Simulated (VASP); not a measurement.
Crystal: CaH2O2 (Portlandite).

```xyz
5
Lattice="3.5890 0.0000 0.0000 -1.7945 3.1082 0.0000 0.0000 0.0000 4.9110" Properties=species:S:1:pos:R:3 pbc="T T T"
Ca    0.0000    0.0000    0.0000
O     1.7945    1.0361    1.1497
O     0.0000    2.0721    3.7613
H     1.7945    1.0361    2.1044
H     0.0000    2.0721    2.8066
```

Base run:

| Property | Result |
| --- | --- |
| Program | VASP 6.6.1 |
| Functional | HSE06 |
| Potentials or basis | VASP PAW PBE potentials, release 64 (Ca_sv, O, H) |
| Cutoff | 520 eV |
| k mesh | 6 × 6 × 4 |
| Occupations | gaussian, width 0.02 eV |
| Spin | no spin polarisation |

Its results: band gap on the k mesh 5.99 eV, direct; pressure 1.1 GPa; largest force 0.417 eV/Å.

**Question.** The run is repeated on the same cell with these changes: functional from HSE06 to HSE03. What comes out?

**Answer.** Band gap on the k mesh 5.71 eV, direct; pressure 1.1 GPa; largest force 0.427 eV/Å.

Caveats: the PAW data sets were made with another functional, which shifts forces and pressure a little.

Wall times with 5 atoms in the input: HSE06 band structure, 12 min; HSE03 band structure, 14 min. They ran on 4 MPI ranks of Intel Xeon 6975P-C (Granite Rapids). Launch command: `mpirun -np 4 vasp_std > vasp.out`. This isn't a like-for-like benchmark. The hosts were shared with other jobs, which can slow a run.
